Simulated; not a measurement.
**Point defect: Ir on a Sn site in SnS2**

Method: DFT PBE, scalar-relativistic, plane waves, PAW. Run with 420 eV cutoff, 2×2×2 k-mesh, shifted by half a step, Gaussian smearing of 0.01 eV, collinear spin.

Host crystal, relaxed:

```yaml
crystal:
  lattice:
    - [3.70312, 0.00000, 0.00000]
    - [-1.85156, 3.20700, 0.00000]
    - [0.00000, 0.00000, 6.82768]
  atoms:
    - { symbol: Sn, position: [0.00000, 0.00000, 0.00000] }
    - { symbol: S, position: [0.33333, 0.66667, 0.21645] }
    - { symbol: S, position: [0.66667, 0.33333, 0.78355] }
```

Supercell of 36 atoms, rows in host cell vectors: -2 0 -1; 2 2 -1; 0 -2 -1. Atoms relax at the host's cell from a start displaced at random by 0.05 Å near the defect, so other minima may exist. The cell is small, so energies carry finite-size errors of tenths of an eV. The host's Kohn–Sham gap is 1.53 eV. Atoms are taken from and returned to the elements' standard states. Charged cells are corrected for image charges with the computed static dielectric tensor (mean 12.3) and aligned with the host's potential at far atoms (alignment terms reach 0.04 eV). No band-filling term is added, and the Fermi level counts from the host's valence band top.

Spin-orbit coupling is left out, which matters for the bands and energies of heavy elements. Starting moments were lost in some runs.

Defect: Ir on a Sn site set at (0.000, 0.000, 0.000) of the host cell. Before relaxation its nearest neighbours are 6 S at 2.60 Å.

| charge | E_f at the valence band top (eV) | over the neutral state (eV) | moment (μB) | largest move (Å) | atoms near the site |
| --- | --- | --- | --- | --- | --- |
| +1 | 0.11 | 0.00 | 0.00 | 0.31 | 3 S at 2.31 Å, 2 S at 2.44 Å, 1 S at 2.45 Å |
| 0 | 0.11 | 0.00 | 1.00 | 0.25 | 3 S at 2.36 Å, 3 S at 2.41 Å |
| -1 | 0.61 | 0.50 | 0.00 | 0.21 | 3 S at 2.38 Å, 3 S at 2.39 Å |

Among the charges computed the stable one is +1 at the valence band top, changing to 0 at 0.00 eV, changing to -1 at 0.50 eV.

Cost: 7 of the runs behind this took 6.6 s to 28 min of wall time each (median 25 s), on 1 to 10 threads of Arm Neoverse V1 or Intel Xeon Platinum 8259CL (Skylake/Cascade Lake), where recorded. Among them: PBE single point, 14 s on 4 threads; PBE relaxation (3 runs), 9.9 to 28 min each on 4 threads. Launch command of the longest: `dft run input.yaml --threads 4 --pin off --max-ram 10240MiB --backend cpu --events-out ev --progress --plain --runs-dir out`. This isn't a like-for-like benchmark. Some machines were shared, so the times are rough. The program was a development build.
